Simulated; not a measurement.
**One structure type, 3 elements: Al2S3O12, Sc2S3O12, La2S3O12**

All values are calculated (DFT, PBE, plane waves and PAW, scalar-relativistic, 420 eV cutoff), not measured. The cells come from the COD and the Materials Project (computed, not necessarily observed phases), with the atoms as given or relaxed (PBE, cell held). Calculated pressures reach 4 GPa in size and forces 0.4 eV/Å in them. Spin–orbit coupling is left out, which moves gradients at and beside heavy atoms (La) by some per cent and at some sites by far more. All compounds take space group R-3c with the same Wyckoff sites and nearly the same cell shape, and differ in the element M (Al, Sc, La). Sites are named by their Wyckoff letter. V_zz in 10²¹ V/m².

Q: Rank the compounds by |V_zz| at S on e, smallest first.
A. Sc2S3O12 (COD, relaxed; edges in Å 8.707, 22.470; 4 O at 1.48 Å)
B. Al2S3O12 (MP; edges in Å 8.271, 21.474; 4 O at 1.47–1.48 Å)
C. La2S3O12 (MP; edges in Å 9.684, 24.606; 4 O at 1.48–1.49 Å)

A: C (0.42), A (1.06), B (1.93).

Timing: 3 timed runs behind this (inputs of 34 atoms) took 86 s to 6.5 min of wall time each, on one thread of various Arm Neoverse and Intel Xeon processors. The hosts were shared with other jobs. The program was a development build.
